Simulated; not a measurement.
Notes on Si2N2O

```xyz
10
Lattice="4.4881 2.7797 0.0000 4.4881 -2.7797 0.0000 0.0000 0.0000 -4.9076" Properties=species:S:1:pos:R:3 pbc="T T T"
Si    1.6229    0.8506   -3.5875
Si    7.3533   -0.8506   -1.1337
Si    7.3533    0.8506   -3.5875
Si    1.6229   -0.8506   -1.1337
O     4.4881   -1.5983   -3.7789
O     4.4881    1.5983   -1.3251
N     1.9541    0.7027   -1.8453
N     7.0221   -0.7027   -4.2991
N     7.0221    0.7027   -1.8453
N     1.9541   -0.7027   -4.2991
```

Method: PBE, no spin polarisation; PAW, plane waves to 420 eV, 6×6×5 Γ-centred mesh, gaussian occupations (width 0.1179 eV), atoms fixed.

Forces: The largest is on Si4 (and as large on other atoms): 2.14 eV/Å, components (-1.68, 0.67, 1.15). It makes 50° with the line to a nearest neighbour, O6 at 1.67 Å.
Formation energy: -1.58 eV an atom against the elements' usual phases (free molecules for gases, crystals otherwise, with no correction for O₂ or N₂), so it is bound against them; other compounds may still compete. Relaxing would lower it.
Stress: The pressure is -1.4 GPa (compression positive), so with the atoms held at these fractions the cell would first shrink; the forces are large, so a full relaxation may end otherwise. The principal stresses -4.4, -2.8, 3.0 GPa differ, so its shape would change too.
Electronic structure: The gap is 4.90 eV, direct at the points sampled.

Origin: a database entry at a rescaled volume. Caveats: forces this large suggest misplaced atoms in the database entry; atoms or cell far from equilibrium.

Cost: the run behind this (10 atoms in its input) took 1.7 min on one thread (processor not recorded). The program was a development build.
